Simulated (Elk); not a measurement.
**BP: equation of state with LDA**

**What was measured.**

From “Equation of state of single-crystal cubic boron phosphide”, 2014, arxiv:1407.1677, for a bulk crystal of BP at 300 K: bulk modulus 179 ± 1 GPa.

Crystal: BP.

```
P B
1.0
     0.00000    2.26900    2.26900
     2.26900    0.00000    2.26900
     2.26900    2.26900    0.00000
P B
1 1
Direct
  0.75000 0.75000 0.75000
  0.00000 0.00000 0.00000
```

```
Program             : Elk 11.2.3 (patched build)
Task                : equation of state
Functional          : LDA
Potentials or basis : APW+lo converged
rgkmax              : 10
k mesh              : 10 × 10 × 10
Occupations         : fermi-dirac, width 0.05 eV
Spin                : no spin polarisation
```

The equilibrium volume is 11.32 Å³/atom and the bulk modulus is 176 GPa. The pressure derivative of the bulk modulus is 3.8.

Energy against volume, from the lowest point:
```tsv
volume (Å³/atom)	energy (meV/atom)
10.981	5.33
11.214	0.00
11.448	0.20
11.682	5.43
11.915	15.20
12.149	29.08
12.383	46.70
```

All runs of the series together: 16 min on 2 threads of Intel(R) Xeon(R) 6975P-C (Granite Rapids), on a shared host.

Measured bulk modulus of BP: 179 GPa (300 K; “Equation of state of single-crystal cubic boron phosphide”, 2014, arxiv:1407.1677). This calculation gives 176 GPa (-1.8 %). 3 values of this kind are on record (173 to 179 GPa); this one was drawn at random among those near their median, those with a stated uncertainty first. The fit is for a static lattice scaled at fixed shape and fixed fractional positions.

LDA usually gives volumes a few per cent too small.
